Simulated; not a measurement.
Energy ranking of HfRh3 structures

Theory: DFT PBE, scalar-relativistic, plane waves, PAW. Settings: cutoff 420 eV, Γ-centred meshes no coarser than 0.19 Å⁻¹ for metals and 0.3 Å⁻¹ for insulators (2π included), Gaussian smearing.

These are static lattice energies at zero pressure. Larger cells and other orderings weren't all tried, so the list isn't exhaustive. For metals, differences of a few meV/atom aren't resolved. Spin–orbit coupling is left out. No run is spin-polarised.

```csv
#,started from,space group,atoms,V (Å³/atom),ΔE (meV/atom),gap on mesh (eV)
1,database cell,Pm-3m (No. 221),4,15.4,0,0.00
2,Ni3Sn (D0_19) type,P6_3/mmc (No. 194),8,15.4,27,0.00
3,BiF3 (D0_3) type,Fm-3m (No. 225),4,15.8,337,0.00
4,Li3N type,P6/mmm (No. 191),4,22.3,1563,0.00
```

The lowest structure: Space group Pm-3m (No. 221), cubic, a = 3.946 Å. Hf has 12 Rh at 2.79 Å; Rh has 4 Hf at 2.79 Å and 8 Rh at 2.79 Å. Its energy against the elements is -0.72 eV/atom. Formation energies are uncorrected and refer to the lowest elemental structures computed at the same level.

```xyz
4
Lattice="3.9460 0.0000 0.0000 0.0000 3.9460 0.0000 0.0000 0.0000 3.9460" Properties=species:S:1:pos:R:3 pbc="T T T"
Hf    0.0000    0.0000    0.0000
Rh    0.0000    1.9730    1.9730
Rh    1.9730    0.0000    1.9730
Rh    1.9730    1.9730    0.0000
```

The second: Space group P6_3/mmc (No. 194), hexagonal, a = 5.642 Å, c = 4.479 Å. Hf has 12 Rh at 2.79–2.82 Å; Rh has 8 Rh at 2.75–2.88 Å and 4 Hf at 2.79–2.82 Å.

Time and hardware: 9 of the runs behind this took 2.7 s to 2.8 min of wall time each (median 16 s), on 1 to 8 threads of various Arm Neoverse and Intel Xeon processors (where recorded). Launch command of the longest: `dft run input.yaml --threads 1 --pin off --max-ram 2560MiB --backend cpu --events-out ev --progress --plain --runs-dir out`. Some hosts were shared, so the times are rough. The program was a development build.
